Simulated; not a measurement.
Simulated. Plane-wave DFT: an element X is put into a periodic supercell of the crystal below and the atoms relax. X is one of the candidates, and is told by the neutral defect's formation energy over the elements (uncorrected), its moments where the run had spin, and its relaxed neighbours, eight at most.

```
cell
1.0
     3.1302    0.0000    0.0000
    -1.5651    2.7108    0.0000
     0.0000    0.0000    5.0180
Al N
2 2
Direct
  0.6667 0.3333 0.4992
  0.3333 0.6667 0.9992
  0.6667 0.3333 0.8808
  0.3333 0.6667 0.3808
```

| quantity | value |
| --- | --- |
| host atoms in supercell | 36 |
| functional | PBE |
| wave cutoff | 420 eV |
| k mesh | 2, 2, 2 |
| k shift | 0.5, 0.5, 0.5 mesh steps |
| gaussian smearing | 0.02 eV |
| start displacement | 0 angstrom |
| electrons started on | no chosen atoms |
| candidate elements | Ca, Sc, Sr, Ba, La, Yb |
| found formation energy | 3.39 eV |
| found largest move from host sites | 0.444 angstrom |

| supercell vector | supercell times a (host cell vectors) | supercell times b (host cell vectors) | supercell times c (host cell vectors) |
| --- | --- | --- | --- |
| A | -2 | -1 | 1 |
| B | 1 | -1 | 1 |
| C | 1 | 2 | 1 |

```csv
change element,change kind,change place a (host cell vectors),change place b (host cell vectors),change place c (host cell vectors)
X,on Al,-0.3333,-0.6667,1.4992
```

```tsv
found neighbour element	found neighbour distance (angstrom)
N	2.253
N	2.253
N	2.253
N	2.315
```

Task: Which element is X?

Result: La.

Caveats: the atoms kept the symmetry of the start, so a distorted state could lie lower; the supercell is small.

Run times: 4 timed runs behind this (inputs of 4 to 36 atoms) took 0.87 to 14 s of wall time each, on 8 threads of Arm Neoverse V1. Among them: PBE single point (36 atoms), 1.3 s; PBE cell relaxation (4 atoms), 1.6 s; PBE relaxation (36 atoms), 14 s. Launch command: `dft run input.yaml --threads 8 --pin off --max-ram 16384MiB --backend cpu --events-out ev --progress --plain --runs-dir out`. The times give a sense of scale, and aren't a controlled comparison. The machines were shared with other jobs. The program was a development build.
